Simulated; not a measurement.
**Electric field gradients in SnS under strain**

The cell is an entry of the Crystallography Open Database (COD), relaxed with PBE at fixed cell and then changed (z compressed by 2 %, ions relaxed).

```
Sn S
1.0
     0.00000    2.90000    2.84200
     2.90000    0.00000    2.84200
     2.90000    2.90000    0.00000
Sn S
1 1
Direct
  0.50000 0.50000 0.50000
  0.00000 0.00000 0.00000
```

Atom numbers follow the list; atoms alike are taken as one site, whose name carries the number of the first.

Computed with an electronic-structure code: DFT, PBE, plane waves and PAW, scalar-relativistic, 420 eV cutoff, Γ-centred 13×13×13 k-points, Fermi–Dirac smearing 0.02 eV.

C_Q = eQV_zz/h, which is 24.18 MHz for Q = 1 b and V_zz = 10²¹ V/m²; η = (V_xx − V_yy)/V_zz. ν_Q = 3|C_Q|/[2I(2I − 1)].

33S: I = 3/2, Q = -69.40 mb. Q values from Pyykkö, Mol. Phys. 116, 1328 (2018).

Problem. Give the quadrupolar parameters of the distinct sites.

Solution. 

| site | atoms (order as listed) | first shell | C_Q (MHz) | η | ν_Q (MHz) |
| --- | --- | --- | --- | --- | --- |
| S | 2 | 6 Sn at 2.84–2.90 Å | 0.272 | 0.00 | 0.136 |

An axis of threefold or higher order runs through S, so V_zz lies along it and η is zero.

Sn has no stable isotope with a ground-state quadrupole moment in the table, so these sites are left out.

Without spin–orbit coupling (the program notes it for Sn) the gradients can shift by some per cent, and by up to a factor of two, as the program warns. With a gap of 0.4 eV on this mesh, the gradients can still move by some per cent as the k-mesh gets denser.

The relaxation (1 step) took 9.6 s of wall time (9.4 s of CPU time) and 0.54 GiB at its peak, on 1 thread of Intel Xeon Platinum 8488C (Sapphire Rapids) (x86_64; 16 cores open to the job, memory cap 3.0 GiB, no GPU), a shared host with a load of 0.4 a core.
